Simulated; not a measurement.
# WTe₂: how the free axis answers a strain

WTe₂, P6_3/mmc, a = 3.500 Å, c = 13.745 Å. This isn't the usual stable structure of the compound. The program: PBE+D3(BJ), PAW, 420 eV, Γ-centred 9×9×2 mesh on 6 atoms, Gaussian smearing 0.02 eV; no spin polarisation. Series: biaxial strain in the a-b plane, c and atoms relaxed; x is the strain in per cent. y is the change of c in per cent of 13.745 Å.

```
x (%) y (%)
 -3.0   1.33
 -2.0   0.88
 -1.0   0.41
  0.0   0.00
  1.0  -0.46
  2.0  -0.90
  3.0      ?
```

Question: Fit y = c1 x + c2 x² to the other rows, say what c1 measures, and predict the missing y.

Answer: Least squares on the rows shown. y = −0.4455 x − 0.001635 x². With no stress along c, c1 = −2C13/C33 = -0.446. At x = 3.0 the fit asked for gives -1.35 %. The run gave -1.32 %, so the fit is 0.03 % too low, within twice the rms miss on the fitted rows (0.02 %).

In 1 of the 7 runs an atom lies near a switch of its D3 coefficient C6 between reference coordination numbers, so the dispersion energy changes steeply there and can bend the curve. Spin–orbit coupling is left out, which can shift energies with elements as heavy as these.

Time and hardware: 14 of the runs behind this (inputs of 6 atoms) took 5 to 38 s of wall time each (median 26 s), on one thread of Intel Xeon 6975P-C (Granite Rapids). The hosts were shared with other jobs. The program was a development build.
